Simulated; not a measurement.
Input, command and steps of a relaxation.

```yaml
crystal:
  lattice:
    - [3.7918175779, 0.0, 0.0]
    - [0.0, 3.7918175779, 0.0]
    - [0.0, 0.0, 5.5298703229]
  atoms:
    - { symbol: "Y", position: [0.5, 0.0, 0.7109947654] }
    - { symbol: "Y", position: [0.0, 0.5, 0.2890052346] }
    - { symbol: O, position: [0.0, 0.0, 0.5] }
    - { symbol: O, position: [0.5, 0.5, 0.5] }
    - { symbol: F, position: [0.5, 0.5, 0.0] }
    - { symbol: F, position: [0.0, 0.0, 0.0] }
basis:
  ecutwfc: 420
kpoints:
  mp_grid: { grid: [6, 6, 4] }
hamiltonian:
  xc: pbesol
scf:
  occupations: { method: gaussian, width: 0.02 }
output:
  forces: true
  stress: true
  eigenvalues: true
relax:
  adjacent_minimum: "off"
  f_tol: 0.008
  max_steps: 40
  cell: { stress_tol: 0.015, fix: [c, angles] }
```

```bash
dft run input.yaml --threads 1 --pin off --max-ram 2560MiB --backend cpu --events-out ev --progress --plain --runs-dir out
```

All numbers below come from an electronic-structure code, DFT PBEsol, scalar-relativistic, plane waves, PAW.

Of 7 frames 6 are shown, positions in Å and forces in eV/Å; the SCF threshold varies from step to step. Steps run on the plane waves of an earlier cell, with a Pulay correction in the pressure. The basis is chosen afresh for the last frame, the zero of the energies, and at times for earlier ones too; energy and pressure step there, also at an unchanged geometry.

```xyz
6
Lattice="3.7918 0.0000 0.0000 0.0000 3.7918 0.0000 0.0000 0.0000 5.5299" Properties=species:S:1:pos:R:3:forces:R:3 pbc="T T T" step=1 free_energy_over_end_meV_per_atom=0.08 pressure_GPa=-1.14
Y     1.8959    0.0000    3.9317    0.0000    0.0000   -0.0312
Y     0.0000    1.8959    1.5982    0.0000    0.0000    0.0312
O     0.0000    0.0000    2.7649    0.0000    0.0000    0.0000
O     1.8959    1.8959    2.7649    0.0000    0.0000    0.0000
F     1.8959    1.8959    0.0000    0.0000    0.0000    0.0000
F     0.0000    0.0000    0.0000    0.0000    0.0000    0.0000
6
Lattice="3.7999 0.0000 0.0000 0.0000 3.7999 0.0000 0.0000 0.0000 5.5299" Properties=species:S:1:pos:R:3:forces:R:3 pbc="T T T" step=2 free_energy_over_end_meV_per_atom=0.27 pressure_GPa=-1.64
Y     1.9000    0.0000    3.9275    0.0000    0.0000    0.0428
Y     0.0000    1.9000    1.6023    0.0000    0.0000   -0.0428
O     0.0000    0.0000    2.7649    0.0000    0.0000    0.0000
O     1.9000    1.9000    2.7649    0.0000    0.0000    0.0000
F     1.9000    1.9000    0.0000    0.0000    0.0000    0.0000
F     0.0000    0.0000    0.0000    0.0000    0.0000    0.0000
6
Lattice="3.7971 0.0000 0.0000 0.0000 3.7971 0.0000 0.0000 0.0000 5.5299" Properties=species:S:1:pos:R:3:forces:R:3 pbc="T T T" step=3 free_energy_over_end_meV_per_atom=0.16 pressure_GPa=-1.49
Y     1.8985    0.0000    3.9298    0.0000    0.0000   -0.0036
Y     0.0000    1.8985    1.6001    0.0000    0.0000    0.0036
O     0.0000    0.0000    2.7649    0.0000    0.0000    0.0000
O     1.8985    1.8985    2.7649    0.0000    0.0000    0.0000
F     1.8985    1.8985    0.0000    0.0000    0.0000    0.0000
F     0.0000    0.0000    0.0000    0.0000    0.0000    0.0000
6
Lattice="3.7969 0.0000 0.0000 0.0000 3.7969 0.0000 0.0000 0.0000 5.5299" Properties=species:S:1:pos:R:3:forces:R:3 pbc="T T T" step=4 free_energy_over_end_meV_per_atom=0.15 pressure_GPa=-1.47
Y     1.8985    0.0000    3.9296    0.0000    0.0000    0.0010
Y     0.0000    1.8985    1.6003    0.0000    0.0000   -0.0010
O     0.0000    0.0000    2.7649    0.0000    0.0000    0.0000
O     1.8985    1.8985    2.7649    0.0000    0.0000    0.0000
F     1.8985    1.8985    0.0000    0.0000    0.0000    0.0000
F     0.0000    0.0000    0.0000    0.0000    0.0000    0.0000
6
Lattice="3.7969 0.0000 0.0000 0.0000 3.7969 0.0000 0.0000 0.0000 5.5299" Properties=species:S:1:pos:R:3:forces:R:3 pbc="T T T" step=5 free_energy_over_end_meV_per_atom=0.02 pressure_GPa=-1.45
Y     1.8985    0.0000    3.9296    0.0000    0.0000    0.0010
Y     0.0000    1.8985    1.6003    0.0000    0.0000   -0.0010
O     0.0000    0.0000    2.7649    0.0000    0.0000    0.0000
O     1.8985    1.8985    2.7649    0.0000    0.0000    0.0000
F     1.8985    1.8985    0.0000    0.0000    0.0000    0.0000
F     0.0000    0.0000    0.0000    0.0000    0.0000    0.0000
6
Lattice="3.7973 0.0000 0.0000 0.0000 3.7973 0.0000 0.0000 0.0000 5.5299" Properties=species:S:1:pos:R:3:forces:R:3 pbc="T T T" step=7 free_energy_over_end_meV_per_atom=0.00 pressure_GPa=-1.48
Y     1.8987    0.0000    3.9296    0.0000    0.0000    0.0000
Y     0.0000    1.8987    1.6003    0.0000    0.0000    0.0000
O     0.0000    0.0000    2.7649    0.0000    0.0000    0.0000
O     1.8987    1.8987    2.7649    0.0000    0.0000    0.0000
F     1.8987    1.8987    0.0000    0.0000    0.0000    0.0000
F     0.0000    0.0000    0.0000    0.0000    0.0000    0.0000
```

Time: 8.6 s on 1 thread of AMD EPYC 9R45 96-Core Processor (Zen 5), with other jobs on the host, peak memory 0.44 GiB.